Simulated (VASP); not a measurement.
Here is a VASP 6.6.1 calculation.

Contents of INCAR:

```
  PREC = Accurate
  ENCUT = 520
  EDIFF = 1E-7
  ISMEAR = 0
  SIGMA = 0.1
  LREAL = False
  LASPH = True
  NELM = 100
  ALGO = Normal
  ISIF = 2
  LWAVE = False
  LCHARG = False
  GGA = PE
  NBANDS = 38
```

File KPOINTS:

```
Automatic mesh
0
Gamma
  6 10 6
```

POSCAR

```
AlAu
1.0
    6.4159912759      0.0000000000      0.0720502476
    0.0000000000      3.4237932593      0.0000000000
   -0.2827880099      0.0000000000      6.4036475961
Al Au
4 4
Direct
    0.9242112437      0.7500000000      0.3198958951
    0.0757887563      0.2500000000      0.6801041049
    0.5537564382      0.7500000000      0.8211088189
    0.4462435618      0.2500000000      0.1788911811
    0.3087673103      0.7500000000      0.4810435799
    0.6912326897      0.2500000000      0.5189564201
    0.1884011492      0.7500000000      0.0009001054
    0.8115988508      0.2500000000      0.9990998946
```

Potentials or basis: VASP PAW PBE potentials, release 64 (Al, Au).

Launch:

```sh
$ cat potpaw_PBE.64/Al/POTCAR potpaw_PBE.64/Au/POTCAR > POTCAR
$ mpirun -np 1 vasp_std > vasp.out
```

Question: Predict the pressure.

Answer: -0.2 GPa.

Question: Predict the band gap on the k mesh.

Answer: None (metal or under the smearing width).

Question: What does it give for the largest force?

Answer: 0.006 eV/Å.

Stress tensor (GPa, compression positive):
```
-0.26  0.00  0.00
 0.00 -0.18  0.00
 0.00  0.00 -0.18
```

Spin-orbit coupling is left out, which matters for the levels of Au.

Cost: the PBE single point behind this (8 atoms in its input) took 13 min of wall time on one MPI rank of AMD EPYC 7R43 (Zen 3). The host was shared with other jobs.
